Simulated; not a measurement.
# ScBe5 under changes of volume

One of the cells (10.487 Å³/atom); the others are scaled copies at fixed shape and fractional positions:

```xyz
6
Lattice="4.5366 0.0000 0.0000 -2.2683 3.9288 0.0000 0.0000 0.0000 3.5303" Properties=species:S:1:pos:R:3 pbc="T T T"
Sc    0.0000    0.0000    0.0000
Be   -1.1341    1.9644    1.7652
Be    1.1341    1.9644    1.7652
Be    2.2683    0.0000    1.7652
Be    2.2683    1.3096    0.0000
Be    0.0000    2.6192    0.0000
```

The cell comes from a database or a generator and needn't be the stable form of this composition.

- Program: an electronic-structure code
- Functional: PBE
- Potentials or basis: built-in PAW
- Cutoff: 420 eV (not typed: the program's choice for these potentials)
- k mesh: 7 × 7 × 8
- Occupations: fermi-dirac, width 0.05 eV
- Spin: no spin polarisation

| volume (Å³/atom) | energy over the lowest point (meV/atom) | pressure (GPa) |
| --- | --- | --- |
| 9.858 | 9.40 | 6.2 |
| 10.067 | 3.06 | 3.6 |
| 10.277 | 0.02 | 1.1 |
| 10.487 | 0.00 | -1.1 |
| 10.697 | 2.73 | -3.1 |
| 10.906 | ? | ? |
| 11.116 | 15.53 | -6.6 |

Q: What does the run at 10.906 Å³/atom give?

A: Energy over the lowest point 7.98 meV/atom; pressure -4.9 GPa.

Worked out: A Birch-Murnaghan fit of order 3 (a polynomial in V^(-2/3)) to the other rows has its minimum at 10.38 Å³/atom with B0 = V·E''(V) = 109 GPa and B' = 3.5 at fixed shape and positions, which overstates the stiffness. It gives 7.97 meV/atom at 10.906 Å³/atom, against the run's 7.98, and -dE/dV = -4.9 GPa, against -4.9.

Energies are extrapolated to zero smearing.

Time and hardware: 7 timed runs behind this (PBE single point; inputs of 6 atoms) needed 1 to 1.7 s of wall time each (median 1.3 s), on 2 threads of Intel Xeon Platinum 8488C (Sapphire Rapids). Launch command: `dft run input.yaml --threads 2 --pin off --max-ram 5120MiB --backend cpu --events-out ev --progress --plain --runs-dir out`. The hosts were shared, and the program was a development build.
